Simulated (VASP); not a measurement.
# Mo3P (I-42m) in VASP: single point with PBE

Aim: the single point of Mo3P with PBE.

Everything below comes from runs of VASP 6.6.1. Logs are shortened: lines on timing, memory, paths and dates and some standing lists are left out, and cuts for length are marked.

### 1 The structure

Symmetry: I-42m, No. 121, tetragonal system. Conventional cell: a = 9.805 Å, b = 9.805 Å, c = 4.817 Å, α = 90.00°, β = 90.00°, γ = 90.00°. Mo (site symmetry m) has 2 P at 2.43 Å and 4 Mo at 2.77 to 2.80 Å as nearest neighbours. Mo (site symmetry 2) has 4 P at 2.49 Å and 3 Mo at 2.80 to 2.84 Å as nearest neighbours. Mo (site symmetry m) is surrounded by 2 P at 2.51 Å and 4 Mo at 2.56 to 2.87 Å. P (site symmetry 2) has 8 Mo at 2.43 to 2.51 Å as nearest neighbours.

The cell comes from a database or a generator and needn't be the stable form of this composition.

### 2 Single point, PBE

Input file INCAR:

```
ALGO = Fast
EDIFF = 1E-6
ENCUT = 520
GGA = PE
ISIF = 2
ISMEAR = 0
LASPH = T
LCHARG = F
LREAL = Auto
LWAVE = F
NBANDS = 108
NELM = 100
PREC = Accurate
SIGMA = 0.1
```

Input file KPOINTS:

```
k-points
0
Gamma
  4 4 4
```

Input file POSCAR:

```
Mo3P
1.0
   -4.9024040000      4.9024040000      2.4086260000
    4.9024040000     -4.9024040000      2.4086260000
    4.9024040000      4.9024040000     -2.4086260000
Mo P
12 4
Direct
    0.5320490000      0.9336080000      0.0000000000
    0.4679510000      0.4679510000      0.4015590000
    0.0663920000      0.0663920000      0.5984410000
    0.9336080000      0.5320490000      0.0000000000
    0.0000000000      0.3550450000      0.3550450000
    0.3550450000      0.0000000000      0.3550450000
    0.6449550000      0.0000000000      0.6449550000
    0.0000000000      0.6449550000      0.6449550000
    0.3262960000      0.1413460000      0.0000000000
    0.6737040000      0.6737040000      0.8150510000
    0.8586540000      0.8586540000      0.1849490000
    0.1413460000      0.3262960000      0.0000000000
    0.5000000000      0.2084050000      0.7084050000
    0.2084050000      0.5000000000      0.7084050000
    0.7915950000      0.5000000000      0.2915950000
    0.5000000000      0.7915950000      0.2915950000
```

Potentials or basis: VASP PAW PBE potentials, release 64 (Mo_sv, P).

Run with:

```sh
$ cat potpaw_PBE.64/Mo_sv/POTCAR potpaw_PBE.64/P/POTCAR > POTCAR
$ mpirun -np 1 vasp_std > vasp.out
```

OUTCAR:

```text
EDIFF = 1E-6
   ENCUT = 520
   GGA = PE
   ISIF = 2
   ISMEAR = 0
   LASPH = T
   LREAL = Auto
   NELM = 100
   PREC = Accurate

 ion  position               nearest neighbor table
   1  0.532  0.934  0.000-  14 2.43  16 2.43   4 2.77   4 2.77   7 2.80   5 2.80  12 2.83  12 2.84
                             9 2.87  10 3.07  11 3.07   6 3.19   8 3.19  13 3.20  15 3.20
   2  0.468  0.468  0.402-  15 2.43  16 2.43   3 2.77   3 2.77   5 2.80   6 2.80  11 2.83  11 2.84
                            10 2.87  12 3.07   9 3.07   8 3.19   7 3.19  14 3.20  13 3.20
   3  0.066  0.066  0.598-  13 2.43  14 2.43   2 2.77   2 2.77   8 2.80   7 2.80  10 2.83  10 2.84
                            11 2.87  12 3.07   9 3.07   6 3.19   5 3.19  16 3.20  15 3.20
   4  0.934  0.532  0.000-  13 2.43  15 2.43   1 2.77   1 2.77   8 2.80   6 2.80   9 2.83   9 2.84
                            12 2.87  10 3.07  11 3.07   7 3.19   5 3.19  16 3.20  14 3.20
   5  0.000  0.355  0.355-  16 2.49  16 2.49  14 2.49  15 2.49   1 2.80   2 2.80   8 2.84  12 2.95
                            11 2.95   6 3.14   7 3.14   6 3.14   7 3.14   4 3.19   3 3.19
   6  0.355  0.000  0.355-  15 2.49  15 2.49  13 2.49  16 2.49   4 2.80   2 2.80   7 2.84   9 2.95
                            11 2.95   5 3.14   8 3.14   5 3.14   8 3.14   1 3.19   3 3.19
   7  0.645  0.000  0.645-  14 2.49  14 2.49  16 2.49  13 2.49   1 2.80   3 2.80   6 2.84  12 2.95
                            10 2.95   8 3.14   5 3.14   8 3.14   5 3.14   4 3.19   2 3.19
   8  0.000  0.645  0.645-  13 2.49  13 2.49  15 2.49  14 2.49   4 2.80   3 2.80   5 2.84   9 2.95
                            10 2.95   6 3.14   7 3.14   7 3.14   6 3.14   1 3.19   2 3.19
   9  0.326  0.141  0.000-  13 2.51  15 2.51  12 2.56   4 2.83   4 2.84   1 2.87  11 2.89  10 2.89
                             6 2.95   8 2.95   2 3.07   3 3.07  10 3.14  11 3.14
  10  0.674  0.674  0.815-  13 2.51  14 2.51  11 2.56   3 2.83   3 2.84   2 2.87   9 2.89  12 2.89
                             7 2.95   8 2.95   1 3.07   4 3.07  12 3.14   9 3.14
  11  0.859  0.859  0.185-  15 2.51  16 2.51  10 2.56   2 2.83   2 2.84   3 2.87   9 2.89  12 2.89
                             6 2.95   5 2.95   4 3.07   1 3.07   9 3.14  12 3.14
  12  0.141  0.326  0.000-  14 2.51  16 2.51   9 2.56   1 2.83   1 2.84   4 2.87  11 2.89  10 2.89
                             5 2.95   7 2.95   3 3.07   2 3.07  10 3.14  11 3.14
  13  0.500  0.208  0.708-   3 2.43   4 2.43   8 2.49   8 2.49   6 2.49   7 2.49   9 2.51  10 2.51
                             1 3.20   2 3.20
  14  0.208  0.500  0.708-   1 2.43   3 2.43   7 2.49   7 2.49   5 2.49   8 2.49  12 2.51  10 2.51
                             2 3.20   4 3.20
  15  0.792  0.500  0.292-   2 2.43   4 2.43   6 2.49   6 2.49   8 2.49   5 2.49   9 2.51  11 2.51
                             1 3.20   3 3.20
  16  0.500  0.792  0.292-   1 2.43   2 2.43   5 2.49   5 2.49   7 2.49   6 2.49  12 2.51  11 2.51
                             4 3.20   3 3.20

  LATTYP: Found a body centered tetragonal cell.
 ALAT       =     9.8048080000
 C/A-ratio  =     0.4913152812

  Lattice vectors:

 A1 = (  -4.9024040000,   4.9024040000,   2.4086260000)
 A2 = (   4.9024040000,  -4.9024040000,   2.4086260000)
 A3 = (   4.9024040000,   4.9024040000,  -2.4086260000)

Analysis of symmetry for initial positions (statically):
=====================================================================
[... 164 lines left out ...]
   LORBIT       =      0    0 simple, 1 ext, 2 COOP (PROOUT), +10 PAW based schemes
   GGA     = PE    functional components
   LHFCALC =     F    Hartree Fock is set to
   AEXX    =    0.0000 exact exchange contribution
   IVDW    =     0    specifies the selected vdW correction
   LEPSILON=     F    determine dielectric tensor
   LRPA    =     F    only Hartree local field effects (RPA)
 non-spin polarized calculation
 RMM-DIIS sequential band-by-band and
 Gauss-broadening in eV      SIGMA  =   0.10
  energy-cutoff  :      520.00
  volume of cell :      231.55
 maximum number of plane-waves:      6261
 NGX is ok and might be reduce to    56
   NGX = 27   NGY = 27   NGZ = 27

 number of electron     188.0000002 magnetization

 Free energy of the ion-electron system (eV)
  ---------------------------------------------------
  ext. energy  EPLUGINS =         0.00000000
  ---------------------------------------------------
  free energy    TOTEN  =      -158.50785416 eV

  energy without entropy =     -158.44904369  energy(sigma->0) =     -158.47844893

 E-fermi :  12.8307     XC(G=0): -13.2297

 val. band max:       12.8138310795   @ k =   0.5000   0.2500   0.0000
 cond. band min:      12.8457437815   @ k =   0.2500   0.2500   0.0000
 fundamental gap:      0.0319127020
 Fermi energy:        12.8307312166

 k-point     1 :       0.0000    0.0000    0.0000
  band No.  band energies     occupation
      1     -48.3162      2.00000
      2     -48.2237      2.00000
      3     -48.2053      2.00000
      4     -48.1760      2.00000
      5     -48.1760      2.00000
      6     -48.1747      2.00000
[... 1406 lines left out ...]
    105      14.4826      0.00000
    106      14.6282      0.00000
 [bands above 106 left out]

------------------------ aborting loop because EDIFF is reached ----------------------------------------

  FORCE on cell =-STRESS in cart. coord.  units (eV):
  Direction    XX          YY          ZZ          XY          YZ          ZX
  --------------------------------------------------------------------------------------
  -------------------------------------------------------------------------------------
  Total        4.4129348      4.4129348      4.9279268      0.0000000     -0.0000000      0.0000000
  in kB       30.5344803     30.5344803     34.0978720      0.0000000     -0.0000000      0.0000000
  external PRESSURE =      31.7222775 kB  Pullay stress =       0.0000000 kB

 VOLUME and BASIS-vectors are now :
 -----------------------------------------------------------------------------
  energy-cutoff  :      520.00
  volume of cell :      231.55
      direct lattice vectors                 reciprocal lattice vectors
    -4.902404000  4.902404000  2.408626000     0.000000000  0.101990778  0.207587230
     4.902404000 -4.902404000  2.408626000     0.101990778  0.000000000  0.207587230
     4.902404000  4.902404000 -2.408626000     0.101990778  0.101990778  0.000000000

 POSITION                                       TOTAL-FORCE (eV/Angst)
 -----------------------------------------------------------------------------------
      1.96860     -1.96860      3.53022         0.018033     -0.018033      0.036824
      1.96860      1.96860      1.28703         0.018033      0.018033     -0.036824
      2.93380      2.93380     -1.12159        -0.018033     -0.018033     -0.036824
     -1.96860      1.96860      3.53022        -0.018033      0.018033      0.036824
      3.48115      0.00000      0.00000        -0.003465      0.000000      0.000000
      0.00000      3.48115      0.00000         0.000000     -0.003465      0.000000
[... 8 lines left out ...]
      0.00000      2.85903      2.40863         0.000000      0.048131      0.000000
      2.85903      0.00000      2.40863         0.048131      0.000000      0.000000
 -----------------------------------------------------------------------------------
    total drift:                               -0.000116     -0.000116      0.000475

  FREE ENERGIE OF THE ION-ELECTRON SYSTEM (eV)
  ---------------------------------------------------
  free  energy   TOTEN  =      -158.5078541595 eV

  energy  without entropy=     -158.4490436924  energy(sigma->0) =     -158.47844893
```

Run time: 14 min. Hardware: 1 thread of Intel Xeon Platinum 8488C (Sapphire Rapids), shared host; peak memory 0.54 GiB.

What came out:

```
Free energy            : -158.5079 eV
Pressure               : 3.2 GPa
Largest force          : 0.092 eV/Å
Band gap on the k mesh : none (metal or under the smearing width)
```

Forces on the atoms (eV/Å):
```
Mo   0.018 -0.018  0.037
Mo   0.018  0.018 -0.037
Mo  -0.018 -0.018 -0.037
Mo  -0.018  0.018  0.037
Mo  -0.003  0.000  0.000
Mo   0.000 -0.003  0.000
Mo   0.000  0.003  0.000
Mo   0.003  0.000  0.000
Mo  -0.024  0.024 -0.085
Mo  -0.024 -0.024  0.085
Mo   0.024  0.024  0.085
Mo   0.024 -0.024 -0.085
P   -0.048  0.000  0.000
P    0.000 -0.048  0.000
P    0.000  0.048  0.000
P    0.048  0.000  0.000
```

Caveat: the k mesh is coarse (spacing up to 0.36 Å⁻¹), so the values aren't converged.
